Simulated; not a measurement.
The system is Ta2Se.

```
CELL_PARAMETERS angstrom
3.37500 0.00000 0.00000
0.00000 3.37500 0.00000
0.00000 0.00000 9.83200
ATOMIC_POSITIONS crystal
Ta 0.00000 0.50000 0.92240
Ta 0.50000 0.00000 0.07760
Ta 0.00000 0.50000 0.24470
Ta 0.50000 0.00000 0.75530
Se 0.00000 0.50000 0.63350
Se 0.50000 0.00000 0.36650
```

Base run:

```yaml
Program: an electronic-structure code
Functional: PBEsol
Potentials_or_basis: built-in PAW
Cutoff: 420 eV
Density_cutoff: 1680 eV
k_mesh: 8 × 8 × 3
Occupations: fermi-dirac, width 0.05 eV
Spin: no spin polarisation
Hubbard_terms: Ta d U = 2 eV
```

Its results: band gap on the k mesh none (metal or under the smearing width); pressure -1.5 GPa; largest force 0.085 eV/Å.

Task: After a change of settings the same cell gave: band gap on the k mesh none (metal or under the smearing width); pressure 12.3 GPa; largest force 1.869 eV/Å. Which change was it?
A. hubbard terms from Ta d U = 2 eV to Ta d U = 1 eV
B. functional from PBEsol to r2SCAN; cutoff from 420 eV to 500 eV; density cutoff from 1680 eV to 2000 eV; hubbard terms from Ta d U = 2 eV to Ta d U = 6 eV
C. functional from PBEsol to r2SCAN; cutoff from 420 eV to 500 eV; density cutoff from 1680 eV to 2000 eV
D. hubbard terms from Ta d U = 2 eV to Ta d U = 8 eV

Result: D.

Caveats: U without spin polarisation on a metal has little footing; the PAW data sets come from PBE, with cores solved anew for the run's functional, which leaves a small shift of forces and pressure; forces of over 1 eV/Å show positions far from the minimum, so gaps and moduli don't describe the material at rest (some runs).

Not every run made on this cell is shown here.

Cost: 15 timed runs behind this (inputs of 6 atoms) took 37 to 69 s of wall time each (median 49 s), on 2 threads of Arm Neoverse V1 or Intel Xeon at 2.5 GHz (Skylake/Cascade Lake). Among them: PBEsol band structure, 42 s; PBEsol+U band structure (6 runs), 45 to 57 s each; r2SCAN+U band structure (6 runs), 49 to 69 s each; r2SCAN band structure, 57 s. This isn't a like-for-like benchmark. The hosts were shared, and the program was a development build.
